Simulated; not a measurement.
What a change of settings does to a run on LaSe

The cell is COD entry 1537354, as deposited and not checked against the literature; nothing was relaxed. The listed cell was then made from it by scaling, straining or moving an atom.

First run: DFT, PBE, all-electron LAPW, scalar-relativistic.

Command: `dft run input.yaml --threads 1 --pin off --max-ram 2048MiB --backend cpu --events-out ev --progress --plain --runs-dir out` The run took about 20 s on 1 thread of a shared machine.

```yaml
crystal:
  lattice:
    - [0.0, 3.0489928689, 3.0489928689]
    - [3.0489928689, 0.0, 3.0489928689]
    - [3.0489928689, 3.0489928689, 0.0]
  atoms:
    - { symbol: La, position: [0.0, 0.0, 0.0] }
    - { symbol: Se, position: [0.5, 0.5, 0.5] }
kpoints:
  mp_grid: { grid: [7, 7, 7] }
scf:
  occupations: { method: fermi_dirac, width: 0.02 }
hamiltonian:
  xc: pbe
  pseudopotentials: { kind: all_electron, lapw: { basis_error: 0.00025 } }
output:
  forces: true
  stress: true
  eigenvalues: true
```

Result: converged; pressure 0.34 GPa; 10 SCF iterations.

No spin–orbit coupling, which matters for the heavy atoms here.

The input is then changed:

```diff
@@ -14,4 +14,5 @@
   xc: pbe
   pseudopotentials: { kind: all_electron, lapw: { basis_error: 0.00025 } }
+  dispersion: d3bjatm
 output:
   forces: true
```

Q: Predict the outcome of the changed run.

A: It converged; pressure -1.87 GPa; 10 SCF iterations.
